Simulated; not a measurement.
# SiNi3: the effect of functional

SiNi3:

```
CELL_PARAMETERS angstrom
1.29280 0.74640 7.66199
-1.29280 0.74640 7.66199
0.00000 -1.49280 7.66199
ATOMIC_POSITIONS crystal
Ni 0.25473 0.25473 0.25473
Ni 0.50000 0.50000 0.50000
Ni 0.74527 0.74527 0.74527
Si 0.00000 0.00000 0.00000
```

The cell comes from a database or a generator and needn't be the stable form of this composition.

Alike in all runs:

- Program: an electronic-structure code
- Task: band structure
- Potentials or basis: all-electron LAPW, scalar-relativistic
- Cutoff: 280 eV (chosen from the basis error)
- Basis error allowed: 0.002 eV/atom
- k mesh: 12 × 12 × 12
- Occupations: fermi-dirac, width 0.05 eV
- Spin: collinear spin, ferromagnetic start
- Starting moments: [1.0, 1.0, 1.0, 0.0] μB

```tsv
functional	pressure (GPa)	moment (μB)	largest force (eV/Å)
PBEsol	?	?	?
LDA	-12.6	0.22	0.11
r2SCAN	-3.8	1.31	0.01
```

Task: What does the run with functional PBEsol give?

Result: Pressure -6.3 GPa; moment 0.48 μB; largest force 0.06 eV/Å.

Caveats: the starting moments weren't kept (some runs).

Wall-clock times with 4 atoms in the input: PBEsol band structure, 87 s; LDA band structure, 1.7 min; r2SCAN band structure, 6.3 min. They ran on 4 threads of Arm Neoverse V2. This isn't a like-for-like benchmark. The hosts were shared, so the times are rough. The program was a development build.
